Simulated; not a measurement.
# LiPb under strains and displacements

Level of theory: DFT PBEsol, scalar-relativistic, plane waves, PAW.

Plane waves to 420 eV, a k mesh through Γ of 12×12×12 on the computed 2-atom cell and Gaussian smearing (0.10 eV); no spin polarisation.

Reference cell:

```yaml
crystal:
  lattice:
    - [2.49350, 1.43962, 2.06267]
    - [-2.49350, 1.43962, 2.06267]
    - [0.00000, -2.87925, 2.06267]
  atoms:
    - { symbol: Li, position: [0.50000, 0.50000, 0.50000] }
    - { symbol: Pb, position: [0.00000, 0.00000, 0.00000] }
```

Each variant moves atoms of this cell by the vectors given, if any (Å), and then applies a symmetric strain (tensor components, Cartesian axes). The reference cell isn't relaxed at this level. Energies are per atom at zero smearing, counted from the lowest variant. Pressure is positive in compression.

1. strain (xx yy zz yz xz xy, %) 3.50 3.50 -5.50 0.00 0.00 0.00
2. strain (xx yy zz yz xz xy, %) 4.61 4.61 3.11 0.00 0.00 0.00
3. strain (xx yy zz yz xz xy, %) 3.43 3.43 1.93 0.00 0.00 0.00
4. strain (xx yy zz yz xz xy, %) -4.40 -4.40 -2.90 0.00 0.00 0.00

Problem. Order the variants by energy, lowest first.

Solution. 1 (0.0 meV/atom), 4 (13.4 meV/atom), 3 (13.4 meV/atom), 2 (31.8 meV/atom). Neighbours within 1 meV/atom are level.

Problem. Order them by pressure, highest first.

Solution. 4 (4.37 GPa), 1 (-1.03 GPa), 3 (-3.12 GPa), 2 (-3.81 GPa).

Spin–orbit coupling is left out, which can shift energies with elements as heavy as these.

Timing: 4 timed runs behind this (PBEsol single point; inputs of 2 atoms) needed 9.8 to 17 s of wall time each, on one thread (processor not recorded). Launch command: `dft run input.yaml --threads 1 --pin off --max-ram 1331MiB --backend cpu --events-out ev --progress --plain --runs-dir out`. The program was a development build.
